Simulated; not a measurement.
ThTe: one input, then a changed one

The cell is COD entry 9008792, as deposited and not checked against the literature; nothing was relaxed. The listed cell was then made from it by scaling, straining or moving an atom.

First run: DFT, PBE, all-electron PAW with datasets made for the crystal, scalar-relativistic.

```yaml
crystal:
  lattice:
    - [3.8897488575, 0.0, 0.0]
    - [0.0, 3.8897488575, 0.0]
    - [0.0, 0.0, 3.8897488575]
  atoms:
    - { symbol: Th, position: [0.0, 0.0, 0.0] }
    - { symbol: Te, position: [0.5, 0.5, 0.5] }
kpoints:
  mp_grid: { grid: [9, 9, 9] }
scf:
  occupations: { method: fermi_dirac, width: 0.05 }
hamiltonian:
  xc: pbe
  pseudopotentials: { kind: all_electron, datasets: crystal }
output:
  forces: true
  stress: true
  eigenvalues: true
  efg: { contact_densities: true }
```

Result: converged; pressure -2.19 GPa; no gap on the k mesh; 10 SCF iterations.

No spin–orbit coupling, which matters for the heavy atoms here.

The input is then changed:

```diff
@@ -11,6 +11,7 @@
 scf:
   occupations: { method: fermi_dirac, width: 0.05 }
+  mixing: { preconditioner: kerker }
 hamiltonian:
-  xc: pbe
+  xc: revpbe
   pseudopotentials: { kind: all_electron, datasets: crystal }
 output:
```

**Question.** What does the second run give?

**Answer.** It converged; pressure -1.08 GPa; no gap on the k mesh; 10 SCF iterations.

The results part of its log:

```
SCF 1 converged in 10 iterations: F = -904208.541951 eV  dr2 = 6.50e-10
  Residual-converged pass: ⟨swp⟩=4.0  Hψ=2118  notcnv=0  max |occ|·‖R‖ = 4.9e-6 eV (tolerance 5.3e-6 eV)  dr2=5.95e-10  dr2_onsite=1.74e-9  max |Δocc| = 3.7e-9
  greatest PAW one-centre occupation: 1.000 electrons in one spin orbital (limit 2), on the Te atom at site 1 (counted from 0), in its partial waves of l = 2
SCF converged after 10 iterations
Free energy (F): -904208.541951 eV
Harris-Foulkes:  -904208.541951 eV  (|F-HF|=9.31e-10)
Internal energy: -904208.529845 eV  (E = F + TS)
E sigma→0 (E₀):  -904208.535898 eV
Entropy (-TS):   -0.012107 eV (-6.053 meV/atom)
Past the cutoff: the bands carry plane waves up to 1.75 times it, of which those up to 1.5 times it add -0.000763 eV an atom, each by itself; the spheres take 0.000151 eV an atom off the energy for waves past 1.75 times it
By the cutoff:   a pressure is off by up to 0.005 GPa (1.2 times the spheres' own share and the shells' term, over an atom's volume, and 0.004 GPa: a bound that held against runs at twice the plane waves)
Past the cutoffs: a stress includes 0.0006 GPa for waves and charges beyond them, in addition to the slope of what the spheres take
In the spheres:  the bands' charges fall short by 4.0e-6 e at most (sound up to 1e-3)
Fermi energy:    19.005555 eV
--- Per-component energies (eV) ---
  The terms above E_closure are by the made datasets' own strengths, without shells solved beside the bands.
--- Forces (eV/Å), atoms counted from 1 ---
  atom   1  Th    -0.00000000     0.00000000     0.00000000
  atom   2  Te     0.00000000    -0.00000000     0.00000000
  max |Σ_I F_I| component: 3.26e-29 eV/Å
--- Stress (GPa, compression-positive) ---
       -1.083803       0.000000       0.000000
       -0.000000      -1.083803      -0.000000
        0.000000      -0.000000      -1.083803
  P = ⅓ Tr σ = -1.0838 GPa (-10.838 kbar)
--- PAW observables at the nuclei: V_zz in 10²¹ V/m², potentials from the cell's mean, atoms counted from 1 ---
  atom   1  Th V_zz =    -0.000000   η = 0.0000   by run symmetry: forbidden
            electrostatic potential = -20419.900759 V   contact ρ = 31066753.876825 e/Å³
  atom   2  Te V_zz =    +0.000000   η = 0.0000   by run symmetry: forbidden
            electrostatic potential = -8655.235175 V   contact ρ = 1469220.476946 e/Å³
--- Band table (eV; the first three rows and the last of 35) ---
  k-point 0: bands = ["-21.2283", "-18.5286", "-18.5286", "-18.5286", "-18.5249", "-18.5249", "1.0993", "1.0993", "1.0993", "6.0904", "16.9884", "16.9884", "16.9884", "17.0504", "17.0504", "20.2395", "20.2649", "20.2649", "20.2649", "20.6809", "21.5443", "21.5443", "21.5443", "22.1540"]
  k-point 1: bands = ["-21.2250", "-18.5288", "-18.5288", "-18.5286", "-18.5249", "-18.5242", "0.9863", "1.1096", "1.1096", "6.2464", "15.9505", "16.8939", "16.8939", "17.1231", "17.6936", "20.1913", "20.2504", "20.2504", "20.6479", "20.8239", "21.3144", "21.3144", "21.6936", "22.2166"]
  k-point 2: bands = ["-21.2168", "-18.5293", "-18.5293", "-18.5286", "-18.5249", "-18.5224", "0.7219", "1.1360", "1.1360", "6.6446", "14.6167", "16.6533", "16.6533", "17.3309", "18.5581", "19.9745", "20.2366", "20.2366", "20.5732", "21.1136", "21.1136", "21.3979", "22.3689", "22.4887"]
  k-point 34: bands = ["-21.1503", "-18.5319", "-18.5319", "-18.5316", "-18.5160", "-18.5160", "0.6480", "0.6561", "0.6561", "7.8057", "13.4713", "13.4713", "13.6655", "20.2433", "20.2868", "20.2868", "20.8745", "20.8897", "20.8897", "20.9099", "22.3681", "22.7921", "22.7921", "25.0840"]
```

Run times: of two timed runs behind this (inputs of 2 atoms), the shorter needed 9.9 s of wall time and the longer 10 s, on one thread of Intel Xeon Platinum 8488C (Sapphire Rapids). Launch command: `dft run input.yaml --threads 1 --pin off --max-ram 2048MiB --backend cpu --events-out ev --progress --plain --runs-dir out`. The hosts were shared, and the program was a development build.
